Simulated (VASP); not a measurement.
MnCrAs:

```
CELL_PARAMETERS angstrom
3.57799 0.00000 0.00000
0.00000 3.57799 0.00000
0.00000 0.00000 6.12627
ATOMIC_POSITIONS crystal
As 0.50000 0.00000 0.72806
As 0.00000 0.50000 0.27194
Mn 0.50000 0.50000 0.00000
Mn 0.00000 0.00000 0.00000
Cr 0.50000 0.00000 0.33471
Cr 0.00000 0.50000 0.66529
```

The cell comes from a database or a generator and needn't be the stable form of this composition.

Base run:

| Property | Result |
| --- | --- |
| Program | VASP 6.6.1 |
| Functional | MS2 |
| Potentials or basis | VASP PAW PBE potentials, release 64 (As, Mn_pv, Cr_pv) |
| Cutoff | 520 eV |
| k mesh | 6 × 6 × 4 |
| Occupations | fermi-dirac, width 0.05 eV |
| Spin | collinear spin, ferromagnetic start |
| Starting moments | [0.0, 0.0, 4.0, 4.0, 3.0, 3.0] μB |

Its results: pressure -4.5 GPa; net moment 5.22 μB per cell; site moments As -0.08; Mn +2.08; Cr +0.57 μB; largest force 0.190 eV/Å.

Question: The run is repeated on the same cell with these changes: functional from MS2 to revTPSS. What comes out?

Answer: Pressure -3.1 GPa; net moment 7.20 μB per cell; site moments As -0.10; Mn +1.91; Cr +1.70 μB; largest force 0.639 eV/Å.

Caveats: the PAW data sets were made with another functional, which shifts forces and pressure a little; only a ferromagnetic start was run, and an antiferromagnetic order may lie lower in energy.

Wall times with 6 atoms in the input: revTPSS band structure, 18 min; MS2 band structure, 26 min. They ran on one MPI rank of Intel Xeon 6975P-C (Granite Rapids). Launch command: `mpirun -np 1 vasp_std > vasp.out`. The times give a sense of scale, and aren't a controlled comparison. The hosts were shared, so the times are rough.
